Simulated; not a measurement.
# SrCuO2 (Cmcm): equation of state

One table from this session's results is given with a row withheld; the runs are named, their logs left out.

Computed with an electronic-structure code (DFT PBE, scalar-relativistic, plane waves, PAW, unless a step's input says otherwise).

Spin polarisation is switched off on purpose; where the compound carries moments, volume, stiffness and gap are then not the real material's.

### The system as given

Symmetry: Cmcm, No. 63, orthorhombic system. Conventional cell: a = 3.653 Å, b = 16.260 Å, c = 3.969 Å, α = 90.00°, β = 90.00°, γ = 90.00°. Sr (site symmetry m2m) is surrounded by 7 O at 2.48 to 2.71 Å. Around Cu (site symmetry m2m) lie 4 O at 1.90 to 1.99 Å. Around O (site symmetry m2m) lie 3 Cu at 1.91 to 1.99 Å and 2 Sr at 2.59 Å. O (site symmetry m2m) is surrounded by 1 Cu at 1.90 Å and 5 Sr at 2.48 to 2.71 Å.

Coordinates:

```xyz
8
Lattice="1.8267 -8.1300 0.0000 1.8267 8.1300 0.0000 0.0000 0.0000 3.9688" Properties=species:S:1:pos:R:3 pbc="T T T"
Sr    1.8267   -2.7200    0.9922
Sr    1.8267    2.7200    2.9766
Cu    1.8267   -7.1044    0.9922
Cu    1.8267    7.1044    2.9766
O     1.8267    7.2501    0.9922
O     1.8267   -7.2501    2.9766
O     1.8267   -5.2011    0.9922
O     1.8267    5.2011    2.9766
```

This cell comes from an earlier session at PBE: 14.735 Å³/atom at -0.01 GPa, on a 8×8×8 mesh.

Volume factors to run: 0.980, 1.020, 0.960, 1.040.

Set-up of the first run:

Contents of input.yaml:

```yaml
crystal:
  lattice:
    - [1.8144033594, -8.0754640612, 0.0]
    - [1.8144033594, 8.0754640612, 0.0]
    - [0.0, 0.0, 3.9421825691]
  atoms:
    - { symbol: Sr, position: [0.667280753, 0.332719247, 0.25] }
    - { symbol: Sr, position: [0.332719247, 0.667280753, 0.75] }
    - { symbol: Cu, position: [0.9369226239, 0.0630773761, 0.25] }
    - { symbol: Cu, position: [0.0630773761, 0.9369226239, 0.75] }
    - { symbol: O, position: [0.0541147266, 0.9458852734, 0.25] }
    - { symbol: O, position: [0.9458852734, 0.0541147266, 0.75] }
    - { symbol: O, position: [0.8198684175, 0.1801315825, 0.25] }
    - { symbol: O, position: [0.1801315825, 0.8198684175, 0.75] }
basis:
  ecutwfc: 420
  ecutrho_ratio: 4
kpoints:
  mp_grid: { grid: [8, 8, 8] }
hamiltonian:
  xc: pbe
scf:
  occupations: { method: gaussian, width: 0.05 }
output:
  forces: true
  stress: true
  eigenvalues: true
relax:
  f_tol: 0.01
  max_steps: 40
  cell: { stress_tol: 0.1, fix: [volume] }
```

On the command line:

```console
$ dft run input.yaml --threads 2 --pin off --max-ram 5120MiB --backend cpu --events-out ev --progress --plain --runs-dir out
```

Among the steps run: Volume × 0.980; At 1.020 of the relaxed volume; Volume × 0.960; Scaling the volume by 1.040.

One table of the session follows, with a row left open; its other results are not shown here.

It belongs to the step «Energy and pressure against volume». 

| volume (Å³/atom) | energy (meV/atom) | pressure (GPa) |
| --- | --- | --- |
| 14.146 | 6.19 | 3.51 |
| 14.440 | ? | ? |
| 14.735 | 0.00 | -0.01 |
| 15.030 | 1.39 | -1.52 |
| 15.324 | 5.40 | -2.85 |

Estimate the missing values for volume (Å³/atom) = 14.440.

Worked estimate for «energy (meV/atom)». A straight line through the neighbours (14.146, 6.19) and (14.735, 0.00) gives 6.19 + (0.00 − 6.19) × (14.440 − 14.146) / (14.735 − 14.146) = 3.10; a parabola fitted to 3 rows on both sides gives 1.61.

The run gave: energy (meV/atom): 1.48; pressure (GPa): 1.67. In «energy (meV/atom)» the line misses by +1.62 and the parabola by +0.13.

Timing: 5 of the runs behind this (inputs of 8 atoms) took 2 to 2.4 min of wall time each (median 2.2 min), on 2 threads of Arm Neoverse V2. The hosts were shared, so the times are rough. The program was a development build.
